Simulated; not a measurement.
The system is Zn.

```
CELL_PARAMETERS angstrom
0.00000 1.96478 1.96478
1.96478 0.00000 1.96478
1.96478 1.96478 0.00000
ATOMIC_POSITIONS crystal
Zn 0.00000 0.00000 0.00000
```

This isn't the form of Zn at room conditions, which is hcp.

Base run:

* Program: an electronic-structure code
* Functional: r2SCAN
* Potentials or basis: all-electron LAPW, scalar-relativistic
* Cutoff: 240 eV
* Density cutoff: 958 eV
* Basis error allowed: 0.001 eV/atom
* k mesh: 12 × 12 × 12
* Occupations: fermi-dirac, width 0.05 eV
* Spin: no spin polarisation

Its results: pressure -4.6 GPa.

Question: The run is repeated on the same cell with these changes: functional from r2SCAN to LDA; occupations from fermi-dirac, width 0.05 eV to methfessel-paxton, width 0.1 eV. What comes out?

Answer: Pressure -8.6 GPa.

Not every run made on this cell is shown here.

Wall times: LDA single point, 3.6 s on one thread of Arm Neoverse V2; r2SCAN band structure, 8 s on one thread of Arm Neoverse V1. This isn't a like-for-like benchmark. The hosts were shared, so the times are rough. The program was a development build.
